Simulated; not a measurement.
Run this with the program, Python API and show what comes out.

The script, `kconv_th.py`:
```python
import dft
import pandas as pd

structure = (
    dft.Lattice.of([-2.055, 2.055, 2.055], [2.055, -2.055, 2.055], [2.055, 2.055, -2.055])
    .atom("Th", [0.0, 0.0, 0.0])
)

base = (
    structure.calculation()
    .functional(dft.Functional.LDA)
    .pseudopotentials("paw")
    .occupations("methfessel_paxton", width=0.01)
    .scf(tolerance=1e-06, max_iterations=60, lower_state_search="off")
    .forces()
    .stress()
)

rows = []
for value in [(3, 3, 3), (4, 4, 4), (5, 5, 5), (6, 6, 6), (8, 8, 8), (10, 10, 10)]:
    summary = base.kpoints(*value).run(threads=1, pin="off").report
    rows.append((value, summary["free_energy_ev"] / len(summary["lattice"]["sites"]), summary["n_iterations"], sum(summary["stress_gpa"][i][i] for i in range(3)) / 3, max(abs(f) for row in summary["forces_ev_ang"] for f in row), summary["n_kpoints"]))

table = pd.DataFrame(rows, columns=["mesh", "F/atom (eV)", "iterations", "P (GPa)", "max component (eV/A)", "k-points"])
print(table.round(5).to_string(index=False))

for row in rows[:-1]:
    shift = 1000 * (row[1] - rows[-1][1])
    print(f"{row[0]}: {shift:+.2f} meV/atom" + ("  (within 1 meV)" if abs(shift) < 1 else ""))
```

```console
$ python kconv_th.py
DeckWarning: basis.ecutwfc = 420 eV, auto-derived from the records' recommended cutoffs: set by Th (normal level)
DeckWarning: scf.convergence.dr2_threshold = 1e-6 eV is looser than this run's default, which is 1e-7 eV or tighter. The error in the forces grows as the threshold's square root, so leave the key out unless less accurate forces are enough
DeckWarning: output.stress: scf.convergence.dr2_threshold = 1e-6 eV is looser than the 1e-10 eV advised for a printed stress (1e-10 eV for each atom of the cell: 1). What an SCF threshold leaves in a stress goes as its square root, and in the free energy as [...]
        mesh  F/atom (eV)  iterations   P (GPa)  max component (eV/A)  k-points
   (3, 3, 3) -12872.06494           5 -10.39630                   0.0         4
   (4, 4, 4) -12872.01476           5  -7.87818                   0.0         8
   (5, 5, 5) -12872.01945           5  -5.27560                   0.0        10
   (6, 6, 6) -12872.08258           4  -6.84322                   0.0        16
   (8, 8, 8) -12872.09734           4  -8.45883                   0.0        29
(10, 10, 10) -12872.07629           5  -7.15039                   0.0        47
(3, 3, 3): +11.35 meV/atom
(4, 4, 4): +61.52 meV/atom
(5, 5, 5): +56.84 meV/atom
(6, 6, 6): -6.29 meV/atom
(8, 8, 8): -21.05 meV/atom
```
(Warnings from the package without file and line, shortened.)

Caveats:
- Forces vanish by symmetry here and test nothing.
- Pressure is positive in compression.
- Spin-orbit coupling, which matters for elements this heavy, is left out.
- At these settings the cell as given stands under about -7 GPa, so it isn't at this functional's equilibrium volume.
- This isn't the structure that Th takes at ambient conditions.
- Shifts are counted from the finest mesh, which is itself no proven limit.
- Hardware and time: 3.2 s on 1 thread of AMD EPYC 7R43 64-Core Processor (Zen 3) (shared host), peak memory 0.43 GiB.

(Lines on the test bed's own set-up are left out of the output.)
